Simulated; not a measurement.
# GaP: P on a Ga site

Level of theory: DFT PBE, scalar-relativistic, plane waves, PAW. Settings: 420 eV cutoff, 2×2×2 k-mesh, shifted by half a step, Gaussian smearing of 0.01 eV, collinear spin in charge +1 alone.

Host crystal, relaxed:

```xyz
4
Lattice="3.8811 0.0000 0.0000 -1.9405 3.3611 0.0000 0.0000 0.0000 6.3938" Properties=species:S:1:pos:R:3 pbc="T T T"
Ga    1.9405    1.1204    3.1966
Ga    0.0000    2.2408   -0.0003
P     1.9405    1.1204    5.5885
P     0.0000    2.2408    2.3916
```

Supercell of 36 atoms, rows in host cell vectors: 2 1 -1; -1 -2 -1; -1 1 -1. Atoms relax at the host's cell from a start displaced at random by 0.05 Å near the defect, so other minima may exist. The cell is small, so energies carry finite-size errors of tenths of an eV. The host's Kohn–Sham gap is 1.29 eV. Atoms are taken from and returned to the elements' standard states. Charged cells are corrected for image charges with the computed static dielectric tensor (mean 12.4) and aligned with the host's potential at far atoms (alignment terms reach 0.18 eV). No band-filling term is added, and the Fermi level counts from the host's valence band top.

Defect: P on a Ga site set at (0.667, 0.333, 0.500) of the host cell. Before relaxation its nearest neighbours are 3 P at 2.38 Å, 1 P at 2.39 Å.

```json
{"charge": "+2", "E_f at the valence band top (eV)": "1.58", "over the neutral state (eV)": "-0.97", "moment (μB)": "0.00", "largest move (Å)": "0.11", "atoms near the site": "3 P at 2.27 Å, 1 P at 2.28 Å"}
{"charge": "+1", "E_f at the valence band top (eV)": "1.83", "over the neutral state (eV)": "-0.71", "moment (μB)": "0.50", "largest move (Å)": "0.12", "atoms near the site": "1 P at 2.32 Å, 2 P at 2.33 Å, 1 P at 2.36 Å"}
{"charge": "0", "E_f at the valence band top (eV)": "2.55", "over the neutral state (eV)": "0.00", "moment (μB)": "0.00", "largest move (Å)": "0.05", "atoms near the site": "3 P at 2.41 Å, 1 P at 2.43 Å"}
```

Among the charges computed the stable one is +2 at the valence band top, changing to +1 at 0.26 eV, changing to 0 at 0.71 eV. Fractional moments come from partly filled bands of the small cell.

Time and hardware: 6 of the runs behind this (inputs of 4 to 36 atoms) needed 5.6 s to 9.2 min of wall time each (median 82 s), on 1 to 4 threads of Arm Neoverse V1 (where recorded). For example: PBE single point, 12 s on 4 threads; PBE relaxation (3 runs), 2.3 to 9.2 min each on 4 threads. Launch command of the longest: `dft run input.yaml --threads 4 --pin off --max-ram 10240MiB --backend cpu --events-out ev --progress --plain --runs-dir out`. Each time covers all that its run computed. Some machines were shared, and the program was a development build.
